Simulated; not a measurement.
**Mixing Eu, Ba and Ca in the structure of Eu2BBrN2**

Level of theory: PBEsol+U (Eu 6 eV), collinear spin where a start has a moment, scalar-relativistic; plane waves to 420 eV (PAW set soft_2), k-mesh 3×3×2.

End member Eu2BBrN2, relaxed:

```
B Br Eu N
1.0
    -8.02993    0.00000    0.00000
    -4.01497   -6.95413    0.00000
    -4.01497   -2.31804    8.82253
B Br Eu N
4 4 8 8
Cartesian
  -2.0075 -1.1590 4.4113
  -6.0224 -1.1590 4.4113
  -12.0449 -4.6361 4.4113
  -8.0299 -4.6361 4.4113
  -6.0224 -3.4771 0.0000
  -2.0075 -3.4771 0.0000
  -4.0150 0.0000 0.0000
  -12.0449 -6.9541 0.0000
  -6.0224 -3.4771 6.6003
  -10.0374 -3.4771 6.6003
  -8.0299 -6.9541 6.6003
  -12.0449 -6.9541 6.6003
  -10.0374 -5.7951 2.2223
  -6.0224 -5.7951 2.2223
  -8.0299 -2.3180 2.2223
  -4.0150 -2.3180 2.2223
  -2.0075 -1.1590 3.0641
  -6.0224 -1.1590 3.0641
  -4.0150 -4.6361 3.0641
  -8.0299 -4.6361 3.0641
  -14.0524 -8.1131 5.7584
  -10.0374 -8.1131 5.7584
  -12.0449 -4.6361 5.7584
  -8.0299 -4.6361 5.7584
```

The end members, relaxed in this structure: Eu: 20.53 Å³ an atom, gap 1.61 eV; Ba: 24.60 Å³ an atom, gap 2.25 eV; Ca: 18.07 Å³ an atom, gap 3.00 eV. The 8 Eu sites of a small cell are then shared in one or more ways, and cell and atoms relax.

Problem. Do they mix?

Solution. 

```tsv
sites taken	mixing energy (meV a mixed site)	volume (Å³ an atom)	volume over the mean of the ends (%)	gap (eV)	gap over the mean of the ends (eV)	moment (μB)
3 Eu, 3 Ba, 2 Ca	61	21.41	-0.2	1.85	-0.35	21.0
1 Eu, 3 Ba, 4 Ca	70	20.76	-0.3	2.09	-0.46	7.0
3 Eu, 3 Ba, 2 Ca	55	21.40	-0.2	1.80	-0.40	21.0
```

Every mixed cell lies above the end members, so without entropy the two would rather stay apart in this structure.

One relaxed mixed cell (Ba3Ca2Eu3B4Br4N8):

```
mixed
1.0
    -8.1600   -0.0068    0.0023
    -4.0859   -7.1338   -0.0049
    -4.0844   -2.3726    8.8262
B Br Ba Ca Eu N
4 4 3 2 3 8
Direct
  0.0076 0.0010 0.5008
  0.4985 0.9911 0.4979
  0.9954 0.5011 0.4944
  0.5028 0.5114 0.4995
  0.4946 0.4997 0.0022
  0.9999 0.5049 0.0037
  0.5016 0.9982 0.0091
  0.9994 0.9900 0.0026
  0.2523 0.2526 0.7444
  0.7518 0.2544 0.7414
  0.2456 0.7457 0.2637
  0.2521 0.7539 0.7418
  0.2478 0.2458 0.2597
  0.7496 0.7510 0.7497
  0.7509 0.7467 0.2544
  0.7515 0.2492 0.2522
  0.0473 0.0746 0.3494
  0.5430 0.0569 0.3452
  0.0517 0.5283 0.3434
  0.5719 0.5380 0.3484
  0.9677 0.9271 0.6523
  0.4527 0.9285 0.6505
  0.9424 0.4731 0.6453
  0.4324 0.4820 0.6503
```

Caveats: k mesh lowers the symmetry; open f or d shells may hold a state above the lowest; a small cell repeats its arrangement periodically, so this isn't a truly random crystal; the end members kept the symmetry of the structure while the mixed cells were free to distort, which can lower these; an end member made by putting another element on the site need not exist, and other phases weren't compared; gaps are taken on the k mesh.

Wall times, where recorded: PBEsol single point (2 runs, 24 atoms), 3.4 to 3.6 s each; PBEsol cell relaxation (2 runs, 6 atoms), 1.6 to 14 s each; PBEsol+U single point (24 atoms), 32 s; PBEsol+U cell relaxation (4 runs, 6 to 24 atoms), 72 s to 4.1 min each. They ran on 8 threads of Arm Neoverse V2. Launch command: `dft run input.yaml --threads 8 --pin off --max-ram 14336MiB --backend cpu --events-out ev --progress --plain --runs-dir out`. This isn't a like-for-like benchmark. The hosts were shared with other jobs. The program was a development build.
